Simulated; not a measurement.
What DFT gives for V2H

```xyz
3
Lattice="2.2559 1.5174 0.0000 2.2559 -1.5174 0.0000 0.4324 0.0000 -4.4910" Properties=species:S:1:pos:R:3 pbc="T T T"
V     0.0000    0.0000    0.0000
V     2.4721    0.0000   -2.2455
H     3.7081    0.0000   -3.3682
```

Method: LDA, no spin polarisation; PAW, plane waves to 420 eV, 9×9×5 Γ-centred mesh, fermi-dirac occupations (width 0.1 eV), atoms fixed.

Task: Which element gives electrons and which takes them?

Result: Bader charges in e: V +0.32, H -0.64. In the mean V gives up most and H takes most.

Task: Is the cell too large or too small?

Result: The pressure is -18.0 GPa (compression positive), so with the atoms held at these fractions the cell would first shrink; the forces are large, so a full relaxation may end otherwise. The principal stresses -22.8, -22.2, -9.1 GPa differ, so its shape would change too.

Task: Is it stable against the elements?

Result: -0.08 eV an atom against the elements' usual phases (free molecules for gases, crystals otherwise, with no correction for O₂ or N₂), so it is bound against them; other compounds may still compete. Relaxing would lower it.

Task: Is there a gap?

Result: It is a metal, with about 2.5 states/eV a cell as the mean within 0.25 eV of the Fermi level, mostly V d (92 %).

Task: Which atom feels the largest force, and which way?

Result: The largest is on V2 (and as large on other atoms): 1.62 eV/Å, components (-1.05, 0.00, 1.23). It makes 173° with the line to a nearest neighbour, H3 at 1.67 Å, pointing away from it.

Task: What do density and ELF say about some of the short contacts?

Result: V–H at 1.67 Å: least valence density 0.53 e/Å³ and ELF 0.19 there. These are pseudo-fields; inside the PAW spheres they differ from the all-electron ones.

Origin: a database entry at a rescaled volume. Caveats: no spin polarisation, so a magnetic state may lie lower; atoms or cell far from equilibrium.

Cost: the run behind this (3 atoms in its input) took 21 s on one thread (processor not recorded). The program was a development build.
